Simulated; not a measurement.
# N: a sweep of the k mesh

How much do the results for N depend on the k mesh?

Computed with an electronic-structure code (DFT r²SCAN, with the methods named in each step, unless a step's input says otherwise).

## Step 1: The structure to begin with

The structure is hexagonal, space group P6_3/mmc (No. 194). The conventional cell has a = 2.519 Å, b = 2.519 Å, c = 2.446 Å, α = 90.00°, β = 90.00°, γ = 120.00°. Around N (site symmetry -6m2) lie 6 N at 1.90 Å.

Coordinates:

```
CELL_PARAMETERS angstrom
2.51947 0.00000 0.00000
-1.25974 2.18193 0.00000
0.00000 0.00000 2.44600
ATOMIC_POSITIONS crystal
N 0.66667 0.33333 0.25000
N 0.33333 0.66667 0.75000
```

The cell is one relaxed in the Materials Project, used as it stands.

Atoms are numbered in the order of the input: N1, N2.

## Step 2: With k mesh [5, 5, 4]

Input file input.yaml:

```yaml
crystal:
  lattice:
    - [2.5194737886, 0.0, 0.0]
    - [-1.2597368943, 2.1819283051, 0.0]
    - [0.0, 0.0, 2.446002]
  atoms:
    - { symbol: "N", position: [0.6666666667, 0.3333333333, 0.25] }
    - { symbol: "N", position: [0.3333333333, 0.6666666667, 0.75] }
kpoints:
  mp_grid: { grid: [5, 5, 4] }
scf:
  occupations: { method: fermi_dirac, width: 0.05 }
hamiltonian:
  xc: r2scan
  pseudopotentials: { kind: all_electron, lapw: { basis_error: 0.001 } }
output:
  forces: true
  stress: true
  eigenvalues: true
```

Output (excerpt; [...] marks lines left out):

```text
LAPW: plane waves up to 9.526 Å⁻¹, error target 1.0e-3 eV per atom; small_component_spin mean_spin; N in spheres of 0.950 Å, 7 of its electrons in bands, Dirac shells []
[...]
Pseudopotentials: kind: all_electron
Pseudopotential: N, LAPW, valence charge 7, Koelling and Harmon's equation, gaussian nucleus
Functional definition: r2SCAN
[...]
Crystal: 2 atoms, lattice volume = 13.446 Å³
Basis set: ecut = 345.7636513086879 eV, 199 PW (Γ), exchange–correlation at level 3
Bands: 11, of which v1, the nominal top of the filled ones, is band 7 counted from 1 (6 counted from 0)
Symmetry: 24 space group operations
Space group: P63/mmc (ITA 194), of the structure as read, at distance tolerance 2.4e-5 Å
k-points: 15 of 100
[...]
SCF iter   1: F=—  HF=-2974.191817 eV  |F-HF|=—  |Δ(HF+E_count)|=         —  Δρ=2.87e-2  dr2=6.25e-2  dr2_τ=1.07e-2  ethr=4.50e-4  ⟨swp⟩=2.7  Hψ=1289  notcnv=0
[...]
the basis was enlarged: its passes take 99.3 KiB over the memory plan, 1 of 1 planned eigensolver slots
SCF iter   5: F=-2974.300757 eV  HF=-2974.300757 eV  |F-HF|=1.29e-7  |Δ(HF+E_count)|=   5.17e-5  Δρ=2.79e-5  dr2=3.97e-8  dr2_τ=1.14e-8  ethr=4.62e-8  ⟨swp⟩=3.0  Hψ=512  notcnv=0
[...]
SCF converged after 5 iterations
Free energy (F): -2974.300757 eV
[...]
E sigma→0 (E₀):  -2974.295239 eV
Entropy (-TS):   -0.011037 eV (-5.519 meV/atom)
Fermi energy:    10.405580 eV
[...]
--- Forces (eV/Å), atoms counted from 1 ---
  atom   1  N     -0.00000000    -0.00000000     0.00000000
  atom   2  N     -0.00000000     0.00000000     0.00000000
[...]
--- Stress (GPa, compression-positive) ---
        6.561272      -0.000000       0.000000
       -0.000000       6.561272       0.000000
        0.000000       0.000000      -6.531821
  P = ⅓ Tr σ = 2.1969 GPa (21.969 kbar)
--- Band table (eV; the first three rows and the last of 15) ---
  k-point 0: bands = ["-373.7878", "-373.7878", "-12.9644", "3.9475", "5.2593", "7.7739", "7.7739", "13.3232", "13.3232", "16.9749", "25.9417"]
[...]
```

It took 1.9 s on 1 thread, shared host.

Read from it: pressure 2.20 GPa; no gap.

## Step 3: With k mesh [5, 5, 4], PAW files

input.yaml: that of step 2 with these lines changed.

```diff
@@ -14,3 +14,3 @@
   xc: r2scan
-  pseudopotentials: { kind: all_electron, lapw: { basis_error: 0.001 } }
+  pseudopotentials: { kind: paw }
 output:
@@ -19 +19,2 @@
   eigenvalues: true
+  efg: { contact_densities: true }
```

Output (excerpt; [...] marks lines left out):

```text
[...]
Pseudopotentials: kind: paw
Pseudopotential: N, paw, valence charge 5, recommended cutoff 500 eV (meta_gga)
[... 1 set-up line as earlier in the session ...]
[...]
Crystal: 2 atoms, lattice volume = 13.446 Å³
Basis set: ecut = 500 eV, 339 PW (Γ), exchange–correlation on 80×80×72 points (64 copies of the dense FFT grid, shifted against one another)
Bands: 9, of which v1, the nominal top of the filled ones, is band 5 counted from 1 (4 counted from 0)
[... 2 set-up lines as earlier in the session ...]
k-points: 15 of 100
[...]
SCF iter   1: F=—  HF=-761.960710 eV  |F-HF|=—  |Δ(HF+E_count)|=         —  Δρ=1.72e-2  dr2=1.25e-2  dr2_τ=1.61e-2  ethr=1.77e-3  ⟨swp⟩=5.1  Hψ=825  notcnv=0
[...]
Entropy (-TS):   -0.011237 eV (-5.619 meV/atom)
Fermi energy:    10.202906 eV
[...]
--- Forces (eV/Å), atoms counted from 1 ---
  atom   1  N     -0.00000000     0.00000000     0.00000000
  atom   2  N      0.00000000    -0.00000000     0.00000000
[...]
--- Stress (GPa, compression-positive) ---
        6.593882      -0.000000       0.000000
       -0.000000       6.593882       0.000000
        0.000000       0.000000      -6.406300
  P = ⅓ Tr σ = 2.2605 GPa (22.605 kbar)
--- PAW observables at the nuclei: V_zz in 10²¹ V/m², potentials from the cell's mean, atoms counted from 1 ---
  atom   1  N  V_zz =    +2.879804   η = 0.0000   by run symmetry: allowed
            electrostatic potential = -513.463359 V   contact ρ = 1424.181967 e/Å³
  atom   2  N  V_zz =    +2.879804   η = 0.0000   by run symmetry: allowed
            electrostatic potential = -513.463359 V   contact ρ = 1424.181967 e/Å³
--- Band table (eV; the first three rows and the last of 15) ---
  k-point 0: bands = ["-13.1589", "3.7351", "5.0571", "7.5723", "7.5723", "13.1237", "13.1237", "16.7684", "25.7682"]
[...]
```

Run time: 1.1 s. Hardware: 1 thread, shared host.

Read from it: pressure 2.26 GPa; no gap; Vzz N1 2.88 (η = 0.00) (10²¹ V/m²).

## Step 4: With k mesh [8, 8, 8]

input.yaml: that of step 3 with these lines changed.

```diff
@@ -9,3 +9,3 @@
 kpoints:
-  mp_grid: { grid: [5, 5, 4] }
+  mp_grid: { grid: [8, 8, 8] }
 scf:
@@ -14,3 +14,3 @@
   xc: r2scan
-  pseudopotentials: { kind: paw }
+  pseudopotentials: { kind: all_electron, lapw: { basis_error: 0.001 } }
 output:
@@ -19,2 +19 @@
   eigenvalues: true
-  efg: { contact_densities: true }
```

Output (excerpt; [...] marks lines left out):

```text
LAPW: plane waves up to 9.526 Å⁻¹, error target 1.0e-3 eV per atom; small_component_spin mean_spin; N in spheres of 0.950 Å, 7 of its electrons in bands, Dirac shells []
[...]
[... 3 set-up lines as earlier in the session ...]
[...]
Crystal: 2 atoms, lattice volume = 13.446 Å³
Basis set: ecut = 345.7636513086879 eV, 199 PW (Γ), exchange–correlation at level 3
Bands: 11, of which v1, the nominal top of the filled ones, is band 7 counted from 1 (6 counted from 0)
[... 2 set-up lines as earlier in the session ...]
k-points: 50 of 512
[...]
SCF iter   1: F=—  HF=-2974.099704 eV  |F-HF|=—  |Δ(HF+E_count)|=         —  Δρ=2.74e-2  dr2=5.77e-2  dr2_τ=1.08e-2  ethr=4.16e-4  ⟨swp⟩=2.7  Hψ=4312  notcnv=0
[...]
the basis was enlarged: its passes take 63.8 KiB over the memory plan, 1 of 1 planned eigensolver slots
SCF iter   5: F=-2974.202967 eV  HF=-2974.202967 eV  |F-HF|=9.05e-8  |Δ(HF+E_count)|=   5.86e-5  Δρ=2.30e-5  dr2=2.76e-8  dr2_τ=4.96e-9  ethr=4.33e-8  ⟨swp⟩=3.0  Hψ=1743  notcnv=0
[...]
SCF converged after 5 iterations
Free energy (F): -2974.202967 eV
[...]
E sigma→0 (E₀):  -2974.201728 eV
Entropy (-TS):   -0.002478 eV (-1.239 meV/atom)
Fermi energy:    10.286910 eV
[...]
--- Forces (eV/Å), atoms counted from 1 ---
  atom   1  N     -0.00000000    -0.00000000     0.00000000
  atom   2  N      0.00000000     0.00000000     0.00000000
[...]
--- Stress (GPa, compression-positive) ---
        8.381446      -0.000000       0.000000
       -0.000000       8.381446       0.000000
        0.000000       0.000000      -0.455359
  P = ⅓ Tr σ = 5.4358 GPa (54.358 kbar)
--- Band table (eV; the first three rows and the last of 50) ---
  k-point 0: bands = ["-373.7795", "-373.7794", "-12.9688", "3.9378", "5.2530", "7.7724", "7.7724", "13.3190", "13.3190", "16.9612", "25.9362"]
[...]
```

It took 4 s on 1 thread, shared host.

Read from it: pressure 5.44 GPa; no gap.

## Step 5: With k mesh [8, 8, 8], PAW files

input.yaml: that of step 4 with these lines changed.

```diff
@@ -14,3 +14,3 @@
   xc: r2scan
-  pseudopotentials: { kind: all_electron, lapw: { basis_error: 0.001 } }
+  pseudopotentials: { kind: paw }
 output:
@@ -19 +19,2 @@
   eigenvalues: true
+  efg: { contact_densities: true }
```

Output (excerpt; [...] marks lines left out):

```text
[...]
[... 3 set-up lines as earlier in the session ...]
[...]
Crystal: 2 atoms, lattice volume = 13.446 Å³
Basis set: ecut = 500 eV, 339 PW (Γ), exchange–correlation on 80×80×72 points (64 copies of the dense FFT grid, shifted against one another)
Bands: 9, of which v1, the nominal top of the filled ones, is band 5 counted from 1 (4 counted from 0)
[... 2 set-up lines as earlier in the session ...]
k-points: 50 of 512
[...]
SCF iter   1: F=—  HF=-761.865079 eV  |F-HF|=—  |Δ(HF+E_count)|=         —  Δρ=1.49e-2  dr2=1.03e-2  dr2_τ=1.55e-2  ethr=1.77e-3  ⟨swp⟩=5.0  Hψ=2739  notcnv=0
[...]
Entropy (-TS):   -0.002505 eV (-1.252 meV/atom)
Fermi energy:    10.083871 eV
[...]
--- Forces (eV/Å), atoms counted from 1 ---
  atom   1  N     -0.00000000    -0.00000000     0.00000000
  atom   2  N      0.00000000     0.00000000     0.00000000
[...]
--- Stress (GPa, compression-positive) ---
        8.412719      -0.000000       0.000000
       -0.000000       8.412719       0.000000
        0.000000       0.000000      -0.435661
  P = ⅓ Tr σ = 5.4633 GPa (54.633 kbar)
--- PAW observables at the nuclei: V_zz in 10²¹ V/m², potentials from the cell's mean, atoms counted from 1 ---
  atom   1  N  V_zz =    +2.225046   η = 0.0000   by run symmetry: allowed
            electrostatic potential = -513.509063 V   contact ρ = 1424.598100 e/Å³
  atom   2  N  V_zz =    +2.225046   η = 0.0000   by run symmetry: allowed
            electrostatic potential = -513.509063 V   contact ρ = 1424.598100 e/Å³
--- Band table (eV; the first three rows and the last of 50) ---
  k-point 0: bands = ["-13.1639", "3.7252", "5.0501", "7.5701", "7.5701", "13.1188", "13.1188", "16.7544", "25.7618"]
[...]
```

It took 1.7 s on 1 thread, shared host.

In short: pressure 5.46 GPa; no gap; Vzz N1 2.23 (η = 0.00) (10²¹ V/m²).

## Step 6: With k mesh [12, 12, 11]

input.yaml: that of step 5 with these lines changed.

```diff
@@ -9,3 +9,3 @@
 kpoints:
-  mp_grid: { grid: [8, 8, 8] }
+  mp_grid: { grid: [12, 12, 11] }
 scf:
@@ -14,3 +14,3 @@
   xc: r2scan
-  pseudopotentials: { kind: paw }
+  pseudopotentials: { kind: all_electron, lapw: { basis_error: 0.001 } }
 output:
@@ -19,2 +19 @@
   eigenvalues: true
-  efg: { contact_densities: true }
```

Output (excerpt; [...] marks lines left out):

```text
LAPW: plane waves up to 9.526 Å⁻¹, error target 1.0e-3 eV per atom; small_component_spin mean_spin; N in spheres of 0.950 Å, 7 of its electrons in bands, Dirac shells []
[...]
[... 3 set-up lines as earlier in the session ...]
[...]
Crystal: 2 atoms, lattice volume = 13.446 Å³
Basis set: ecut = 345.7636513086879 eV, 199 PW (Γ), exchange–correlation at level 3
Bands: 11, of which v1, the nominal top of the filled ones, is band 7 counted from 1 (6 counted from 0)
[... 2 set-up lines as earlier in the session ...]
k-points: 114 of 1584
[...]
SCF iter   1: F=—  HF=-2974.080882 eV  |F-HF|=—  |Δ(HF+E_count)|=         —  Δρ=2.73e-2  dr2=5.67e-2  dr2_τ=1.11e-2  ethr=4.08e-4  ⟨swp⟩=2.7  Hψ=9830  notcnv=0
[...]
the basis was enlarged: its passes take 63.8 KiB over the memory plan, 1 of 1 planned eigensolver slots
SCF iter   5: F=-2974.184435 eV  HF=-2974.184434 eV  |F-HF|=1.04e-7  |Δ(HF+E_count)|=   5.84e-5  Δρ=2.47e-5  dr2=3.01e-8  dr2_τ=8.43e-9  ethr=4.37e-8  ⟨swp⟩=3.0  Hψ=3967  notcnv=0
[...]
SCF converged after 5 iterations
Free energy (F): -2974.184435 eV
[...]
E sigma→0 (E₀):  -2974.180355 eV
Entropy (-TS):   -0.008158 eV (-4.079 meV/atom)
Fermi energy:    10.309663 eV
[...]
--- Forces (eV/Å), atoms counted from 1 ---
  atom   1  N     -0.00000000    -0.00000000     0.00000000
  atom   2  N     -0.00000000     0.00000000     0.00000000
[...]
--- Stress (GPa, compression-positive) ---
       11.133176      -0.000000       0.000000
       -0.000000      11.133176       0.000000
        0.000000       0.000000      -2.345863
  P = ⅓ Tr σ = 6.6402 GPa (66.402 kbar)
--- Band table (eV; the first three rows and the last of 114) ---
  k-point 0: bands = ["-373.7688", "-373.7687", "-12.9684", "3.9388", "5.2538", "7.7730", "7.7730", "13.3201", "13.3201", "16.9635", "25.9326"]
[...]
```

Run time: 7.8 s. Hardware: 1 thread, shared host.

Result: pressure 6.64 GPa; no gap.

## Step 7: With k mesh [12, 12, 11], PAW files

input.yaml: that of step 6 with these lines changed.

```diff
@@ -14,3 +14,3 @@
   xc: r2scan
-  pseudopotentials: { kind: all_electron, lapw: { basis_error: 0.001 } }
+  pseudopotentials: { kind: paw }
 output:
@@ -19 +19,2 @@
   eigenvalues: true
+  efg: { contact_densities: true }
```

Output (excerpt; [...] marks lines left out):

```text
[...]
[... 3 set-up lines as earlier in the session ...]
[...]
Crystal: 2 atoms, lattice volume = 13.446 Å³
Basis set: ecut = 500 eV, 339 PW (Γ), exchange–correlation on 80×80×72 points (64 copies of the dense FFT grid, shifted against one another)
Bands: 9, of which v1, the nominal top of the filled ones, is band 5 counted from 1 (4 counted from 0)
[... 2 set-up lines as earlier in the session ...]
k-points: 114 of 1584
[...]
SCF iter   1: F=—  HF=-761.846286 eV  |F-HF|=—  |Δ(HF+E_count)|=         —  Δρ=1.53e-2  dr2=1.02e-2  dr2_τ=1.56e-2  ethr=1.77e-3  ⟨swp⟩=5.0  Hψ=6261  notcnv=0
[...]
Entropy (-TS):   -0.008157 eV (-4.079 meV/atom)
Fermi energy:    10.105956 eV
[...]
--- Forces (eV/Å), atoms counted from 1 ---
  atom   1  N     -0.00000000    -0.00000000     0.00000000
  atom   2  N      0.00000000     0.00000000     0.00000000
[...]
--- Stress (GPa, compression-positive) ---
       11.207010      -0.000000       0.000000
       -0.000000      11.207010       0.000000
        0.000000       0.000000      -2.300617
  P = ⅓ Tr σ = 6.7045 GPa (67.045 kbar)
--- PAW observables at the nuclei: V_zz in 10²¹ V/m², potentials from the cell's mean, atoms counted from 1 ---
  atom   1  N  V_zz =    +2.526134   η = 0.0000   by run symmetry: allowed
            electrostatic potential = -513.531771 V   contact ρ = 1424.716163 e/Å³
  atom   2  N  V_zz =    +2.526134   η = 0.0000   by run symmetry: allowed
            electrostatic potential = -513.531771 V   contact ρ = 1424.716163 e/Å³
--- Band table (eV; the first three rows and the last of 114) ---
  k-point 0: bands = ["-13.1636", "3.7261", "5.0508", "7.5706", "7.5706", "13.1197", "13.1197", "16.7565", "25.7582"]
[...]
```

Run time: 2.6 s. Hardware: 1 thread, shared host.

This run gives: pressure 6.70 GPa; no gap; Vzz N1 2.53 (η = 0.00) (10²¹ V/m²).

## Step 8: With k mesh [22, 22, 21]

input.yaml: that of step 7 with these lines changed.

```diff
@@ -9,3 +9,3 @@
 kpoints:
-  mp_grid: { grid: [12, 12, 11] }
+  mp_grid: { grid: [22, 22, 21] }
 scf:
@@ -14,3 +14,3 @@
   xc: r2scan
-  pseudopotentials: { kind: paw }
+  pseudopotentials: { kind: all_electron, lapw: { basis_error: 0.001 } }
 output:
@@ -19,2 +19 @@
   eigenvalues: true
-  efg: { contact_densities: true }
```

Output (excerpt; [...] marks lines left out):

```text
LAPW: plane waves up to 9.526 Å⁻¹, error target 1.0e-3 eV per atom; small_component_spin mean_spin; N in spheres of 0.950 Å, 7 of its electrons in bands, Dirac shells []
[...]
[... 3 set-up lines as earlier in the session ...]
[...]
Crystal: 2 atoms, lattice volume = 13.446 Å³
Basis set: ecut = 345.7636513086879 eV, 199 PW (Γ), exchange–correlation at level 3
Bands: 11, of which v1, the nominal top of the filled ones, is band 7 counted from 1 (6 counted from 0)
[... 2 set-up lines as earlier in the session ...]
k-points: 572 of 10164
[...]
SCF iter   1: F=—  HF=-2974.089946 eV  |F-HF|=—  |Δ(HF+E_count)|=         —  Δρ=2.74e-2  dr2=5.73e-2  dr2_τ=1.11e-2  ethr=4.12e-4  ⟨swp⟩=2.7  Hψ=49372  notcnv=0
[...]
the basis was enlarged: its passes take 63.8 KiB over the memory plan, 1 of 1 planned eigensolver slots
SCF iter   5: F=-2974.193391 eV  HF=-2974.193391 eV  |F-HF|=1.03e-7  |Δ(HF+E_count)|=   5.79e-5  Δρ=2.42e-5  dr2=2.94e-8  dr2_τ=7.72e-9  ethr=4.36e-8  ⟨swp⟩=3.0  Hψ=19893  notcnv=0
[...]
SCF converged after 5 iterations
Free energy (F): -2974.193391 eV
[...]
E sigma→0 (E₀):  -2974.190977 eV
Entropy (-TS):   -0.004827 eV (-2.414 meV/atom)
Fermi energy:    10.326217 eV
[...]
--- Forces (eV/Å), atoms counted from 1 ---
  atom   1  N      0.00000000    -0.00000000     0.00000000
  atom   2  N      0.00000000     0.00000000     0.00000000
[...]
--- Stress (GPa, compression-positive) ---
       10.947761      -0.000000       0.000000
       -0.000000      10.947761       0.000000
        0.000000       0.000000      -2.593566
  P = ⅓ Tr σ = 6.4340 GPa (64.340 kbar)
--- Band table (eV; the first three rows and the last of 572) ---
  k-point 0: bands = ["-373.7696", "-373.7695", "-12.9680", "3.9392", "5.2546", "7.7733", "7.7733", "13.3204", "13.3204", "16.9643", "25.9329"]
[...]
```

It took 36 s on 1 thread, shared host.

Result: pressure 6.43 GPa; no gap.

## Step 9: With k mesh [22, 22, 21], PAW files

input.yaml: that of step 8 with these lines changed.

```diff
@@ -14,3 +14,3 @@
   xc: r2scan
-  pseudopotentials: { kind: all_electron, lapw: { basis_error: 0.001 } }
+  pseudopotentials: { kind: paw }
 output:
@@ -19 +19,2 @@
   eigenvalues: true
+  efg: { contact_densities: true }
```

Output (excerpt; [...] marks lines left out):

```text
[...]
[... 3 set-up lines as earlier in the session ...]
[...]
Crystal: 2 atoms, lattice volume = 13.446 Å³
Basis set: ecut = 500 eV, 339 PW (Γ), exchange–correlation on 80×80×72 points (64 copies of the dense FFT grid, shifted against one another)
Bands: 9, of which v1, the nominal top of the filled ones, is band 5 counted from 1 (4 counted from 0)
[... 2 set-up lines as earlier in the session ...]
k-points: 572 of 10164
[...]
SCF iter   1: F=—  HF=-761.855322 eV  |F-HF|=—  |Δ(HF+E_count)|=         —  Δρ=1.53e-2  dr2=1.03e-2  dr2_τ=1.56e-2  ethr=1.77e-3  ⟨swp⟩=5.0  Hψ=31355  notcnv=0
[...]
Entropy (-TS):   -0.004828 eV (-2.414 meV/atom)
Fermi energy:    10.122796 eV
[...]
--- Forces (eV/Å), atoms counted from 1 ---
  atom   1  N     -0.00000000    -0.00000000     0.00000000
  atom   2  N      0.00000000     0.00000000     0.00000000
[...]
--- Stress (GPa, compression-positive) ---
       11.006401      -0.000000       0.000000
       -0.000000      11.006401       0.000000
        0.000000       0.000000      -2.562923
  P = ⅓ Tr σ = 6.4833 GPa (64.833 kbar)
--- PAW observables at the nuclei: V_zz in 10²¹ V/m², potentials from the cell's mean, atoms counted from 1 ---
  atom   1  N  V_zz =    +2.506851   η = 0.0000   by run symmetry: allowed
            electrostatic potential = -513.529422 V   contact ρ = 1424.703706 e/Å³
  atom   2  N  V_zz =    +2.506851   η = 0.0000   by run symmetry: allowed
            electrostatic potential = -513.529422 V   contact ρ = 1424.703706 e/Å³
--- Band table (eV; the first three rows and the last of 572) ---
  k-point 0: bands = ["-13.1632", "3.7265", "5.0516", "7.5708", "7.5708", "13.1200", "13.1200", "16.7573", "25.7584"]
[...]
```

It took 9.3 s on 1 thread, shared host.

This run gives: pressure 6.48 GPa; no gap; Vzz N1 2.51 (η = 0.00) (10²¹ V/m²).

## Step 10: All runs together

```
        k mesh  energy from the last row of the method (meV/atom)  pressure (GPa)  Vzz N1 (10²¹ V/m²)  SCF cycles, all passes   time
   5×5×4, LAPW                                             -52.13            2.20                   –                       5  1.9 s
    5×5×4, PAW                                             -51.83            2.26                2.88                       6  1.1 s
   8×8×8, LAPW                                              -5.38            5.44                   –                       5    4 s
    8×8×8, PAW                                              -5.29            5.46                2.23                       6  1.7 s
12×12×11, LAPW                                               5.31            6.64                   –                       5  7.8 s
 12×12×11, PAW                                               5.32            6.70                2.53                       6  2.6 s
22×22×21, LAPW                                               0.00            6.43                   –                       5   36 s
 22×22×21, PAW                                               0.00            6.48                2.51                       6  9.3 s
```

Energies are those extrapolated to zero smearing.

## Step 11: Outcome

| quantity | value |
| --- | --- |
| energy error of the loosest run (LAPW) | -52.1 meV/atom |
| within 1 meV/atom from | no run before the tightest |
| pressure, lowest to highest (LAPW) | 2.20 to 6.64 GPa |

In words: The loosest usable run is off by 52.1 meV/atom from the tightest; even the run before the tightest is more than 1 meV/atom away, so the sweep hasn't shown convergence. Without a gap the Fermi surface must be resolved, so the energy converges slowly and unevenly with the mesh. The pressure spans 4.44 GPa (LAPW). The tightest run took 36 s against 1.9 s for the loosest.
